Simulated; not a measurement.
Formation energy of TlF

Level of theory: DFT, PBE with spin–orbit coupling, two-component spinors; plane waves to 420 eV with PAW datasets, 8×8×8 k-mesh, Gaussian smearing of 0.05 eV. The datasets are the program's generated set soft_2.

The chain of runs began from a cell as deposited in COD, expanded in volume. The relaxation kept the space group but changed the cell's proportions, one axis by 8 % at equal volume, so the results may not describe the measured structure. The database's entry of this formula in the relaxed cell's space group, I4/mmm, has axes of 3.804 × 3.804 × 6.120 Å and 22.14 Å³/atom (1970), the relaxed one 4.009 × 4.009 × 5.693 Å and 22.88.

It takes space group I4/mmm (No. 139, tetragonal). Conventional cell: a = 4.009 Å, b = 4.009 Å, c = 5.693 Å, α = 90.00°, β = 90.00°, γ = 90.00°. Tl (site symmetry 4/mmm) has 6 F at 2.83 to 2.85 Å as nearest neighbours. F (site symmetry 4/mmm) has 6 Tl at 2.83 to 2.85 Å as nearest neighbours. (Neighbours are counted to 15 % beyond the shortest distance.)

The elements were computed in their standard states (gases as isolated molecules) with the same datasets, cutoff and functional. Absolute energies hang on the potentials; compare differences alone.

Energy of the relaxed cell (2 atoms, smearing extrapolated to zero): -12288.780 eV. Elements, in eV/atom: Tl -11479.966, F -805.597.

What is the formation energy?

[-12288.780 − (1 × -11479.966 + 1 × -805.597)] / 2 = -1.61 eV/atom, or -155 kJ per mole of atoms.

The value is for 0 K, without zero-point energy and without any correction for the binding of gas molecules. Uncorrected semilocal values for oxides, chalcogenides and halides often miss by tenths of an eV an atom. A negative value shows stability against the elements alone, not against other compounds or structures.

Cost: the run behind this (2 atoms in its input, 2 SCF iterations) took 19 s on 4 threads of Arm Neoverse V2, with a peak memory of 0.64 GiB. Command: `dft run input.yaml --threads 4 --pin off --max-ram 7168MiB --backend cpu --events-out ev --progress --plain --runs-dir out`. The host was shared, so the time is rough. The program was a development build.
